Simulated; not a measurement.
## SrSn2As2 under changes of volume

One of the cells (27.273 Å³/atom); the others are scaled copies at fixed shape and fractional positions:

```xyz
5
Lattice="2.1020 1.2136 8.9093 -2.1020 1.2136 8.9093 0.0000 -2.4272 8.9093" Properties=species:S:1:pos:R:3 pbc="T T T"
Sn    0.0000    0.0000   11.1429
Sn    0.0000    0.0000    0.0000
Sr    0.0000    0.0000    5.5648
As    0.0000    0.0000   21.3824
As    0.0000    0.0000   16.4431
```

- Program: an electronic-structure code
- Functional: PBE
- Potentials or basis: built-in PAW
- Cutoff: 420 eV (not typed: the program's choice for these potentials)
- k mesh: 7 × 7 × 7
- Occupations: fermi-dirac, width 0.05 eV
- Spin: no spin polarisation

```tsv
volume (Å³/atom)	energy over the lowest point (meV/atom)	pressure (GPa)	largest force (eV/Å)
25.637	?	?	?
26.182	34.13	5.0	0.402
26.727	19.52	3.6	0.347
27.273	9.24	2.4	0.295
27.818	2.86	1.3	0.247
28.364	0.00	0.4	0.202
28.909	0.33	-0.5	0.254
```

Problem. What does the run at 25.637 Å³/atom give?

Solution. Energy over the lowest point 53.52 meV/atom; pressure 6.4 GPa; largest force 0.461 eV/Å.

Worked out: A Birch-Murnaghan fit of order 3 (a polynomial in V^(-2/3)) to the other rows has its minimum at 28.58 Å³/atom with B0 = V·E''(V) = 47 GPa and B' = 4.3 at fixed shape and positions, which overstates the stiffness. It gives 53.53 meV/atom at 25.637 Å³/atom, against the run's 53.52, and -dE/dV = 6.5 GPa, against 6.4.

Energies are extrapolated to zero smearing.

Cost: 7 timed runs behind this (PBE single point; inputs of 5 atoms) took 13 to 22 s of wall time each (median 15 s), on 2 threads of Arm Neoverse V1. Launch command: `dft run input.yaml --threads 2 --pin off --max-ram 5120MiB --backend cpu --events-out ev --progress --plain --runs-dir out`. The hosts were shared, and the program was a development build.
